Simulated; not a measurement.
Runs of the program on BaZn2As2. The structure is tetragonal, space group I4/mmm (No. 139). The conventional cell has a = 4.108 Å, b = 4.108 Å, c = 13.622 Å, α = 90.00°, β = 90.00°, γ = 90.00°. Ba (site symmetry 4/mmm) has 8 As at 3.46 Å and 8 Zn at 3.98 Å as nearest neighbours. Around As (site symmetry 4mm) lie 4 Zn at 2.55 Å. Zn (site symmetry -4m2) is surrounded by 4 As at 2.55 Å and 4 Zn at 2.90 Å. The cell is a database's computed one.

```tsv
task	level	cell	points for each segment of the path	gap on the mesh (eV)	pressure (GPa)	relaxed volume (Å³/atom)	largest force (eV/Å)
band structure	BLYP	as given	14	none	5.5	-	0.52
relaxation of cell and atoms	PBEsol+D4	relaxed	-	-	0.0	(b)	-
band structure	revPBE	as given	14	none	3.2	-	0.46
relaxation of cell and atoms	revPBE	relaxed	-	none	0.0	24.16	-
relaxation of cell and atoms	BLYP	relaxed	-	none	0.0	(a)	-
```

Alike in all rows: potentials or basis built-in PAW; no spin polarisation; k mesh 9 × 9 × 9; cutoff (eV) 420; smearing fermi-dirac 0.05 eV.

Question: Estimate the missing entries.

Answer: (a) 25.23; (b) 21.60.

Caveats: the PAW data sets come from PBE, with cores solved anew for the run's functional, which leaves a small shift of forces and pressure; the plane-wave basis is chosen anew once the cell has moved, so the energies of steps on either side of that aren't comparable (some runs); spin-orbit coupling is left out, which moves the levels of the heavy elements (some runs).

A k mesh can miss the band edges, and the runs leave out spin-orbit coupling on As, Ba.

A gap of «none» marks a metal or a gap under the smearing width.

Runs at the PBE level aren't shown here.

Wall time of the runs with 5 atoms in the input: BLYP band structure, 19 s; revPBE band structure, 24 s; PBEsol+D4 cell relaxation, 33 s; revPBE cell relaxation, 44 s; BLYP cell relaxation, 49 s. They ran on 2 threads of Intel Xeon Platinum 8488C (Sapphire Rapids). Launch command: `dft run input.yaml --threads 2 --pin off --max-ram 5632MiB --backend cpu --events-out ev --progress --plain --runs-dir out`. Each time covers all that its run computed. The hosts were shared, and the program was a development build.
